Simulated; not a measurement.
# Ti2O: response to biaxial strain in the a-b plane

An exercise on one series of results from a longer session: the logs are not shown, and one member is left open.

Method: DFT PBE, scalar-relativistic, plane waves, PAW.

3 further runs of the same task are left out: 3 set aside as unsound or not needed.

### Starting point

The structure is trigonal, space group P-3m1 (No. 164). The conventional cell has a = 2.979 Å, b = 2.979 Å, c = 4.805 Å, α = 90.00°, β = 90.00°, γ = 120.00°. Ti (site symmetry 3m) has 3 O at 2.14 Å as nearest neighbours. Around O (site symmetry -3m) lie 6 Ti at 2.14 Å.

Coordinates:

```cif
data_structure
_symmetry_space_group_name_H-M 'P-3m1'
_symmetry_Int_Tables_number 164
_cell_length_a 2.9790
_cell_length_b 2.9790
_cell_length_c 4.8050
_cell_angle_alpha 90.000
_cell_angle_beta 90.000
_cell_angle_gamma 120.000
_cell_volume 36.93
loop_
_atom_site_label
_atom_site_type_symbol
_atom_site_symmetry_multiplicity
_atom_site_Wyckoff_symbol
_atom_site_fract_x
_atom_site_fract_y
_atom_site_fract_z
_atom_site_occupancy
Ti1 Ti 2 d 0.66667 0.33333 0.26616 1
O1 O 1 a 0.00000 0.00000 0.00000 1
```

This cell was relaxed beforehand with the same method: volume 12.31 Å³/atom, gap on the mesh none (metal).

The unstrained cell was computed beforehand with the same settings: E(σ→0) = -5569.7040 eV for 3 atoms, gap none (metal).

The first run:

Input file input.yaml:

```yaml
crystal:
  lattice:
    - [2.9492112981, 0.0, 0.0]
    - [-1.474605649, 2.5540919053, 0.0]
    - [0.0, 0.0, 4.8338518796]
  atoms:
    - { symbol: Ti, position: [0.6666666667, 0.3333333333, 0.2661597175] }
    - { symbol: Ti, position: [0.3333333333, 0.6666666667, 0.7338402825] }
    - { symbol: O, position: [0.0, 0.0, 0.0] }
basis:
  ecutwfc: 420
kpoints:
  mp_grid: { grid: [18, 18, 10] }
hamiltonian:
  xc: pbe
scf:
  occupations: { method: gaussian, width: 0.1 }
output:
  forces: true
  stress: true
  eigenvalues: true
relax:
  adjacent_minimum: "off"
  f_tol: 0.008
  max_steps: 40
  cell: { stress_tol: 0.015, fix: [a, b, gamma] }
```

Steps of the session up to this table: Strain -1.0 %; At +1.0 %; At -2.0 %; The cell strained by +2.0 %; At -3.0 %; The cell strained by +3.0 %.

One of the session's tables, all rows but one given; the rest of the session is left out.

Lengths are those of the vectors of the cell that was run; stresses in GPa:

| strain (%) | ΔE (meV/atom) | a (Å) | b (Å) | c (Å) |
| --- | --- | --- | --- | --- |
| -3.0 | 25.3 | 2.890 | 2.890 | 4.903 |
| -2.0 | ? | ? | ? | ? |
| -1.0 | 2.6 | 2.949 | 2.949 | 4.838 |
| +0.0 | 0.0 | 2.979 | 2.979 | 4.805 |
| +1.0 | 2.6 | 3.009 | 3.009 | 4.773 |
| +2.0 | 10.1 | 3.039 | 3.039 | 4.741 |
| +3.0 | 22.0 | 3.068 | 3.068 | 4.709 |

Q: Estimate the row for strain (%) = -2.0 from the others.

Worked estimate for «ΔE (meV/atom)». A straight line through the neighbours (-3.0, 25.3) and (-1.0, 2.6) gives 25.3 + (2.6 − 25.3) × (-2.0 + 3.0) / (-1.0 + 3.0) = 14.0; a parabola fitted to 3 rows on both sides gives 11.0.

As computed: ΔE (meV/atom): 10.8; a (Å): 2.919; b (Å): 2.919; c (Å): 4.870. In «ΔE (meV/atom)» the line misses by +3.2 and the parabola by +0.2.

ΔE is over the unstrained cell. Stress in GPa, positive in compression, on the Cartesian axes of the input. 

Limits of these values: The final runs have no spin polarisation, so no magnetic state was tried and one may lie lower.

Wall time of the runs with 3 atoms in the input: PBE single point, 11 s; PBE cell relaxation (7 runs), 33 to 66 s each. They ran on one thread of Intel Xeon Platinum 8259CL (Skylake/Cascade Lake), where recorded. Launch command of the longest: `dft run input.yaml --threads 1 --pin off --max-ram 2560MiB --backend cpu --events-out ev --progress --plain --runs-dir out`. This isn't a like-for-like benchmark. Some hosts were shared, and the program was a development build.
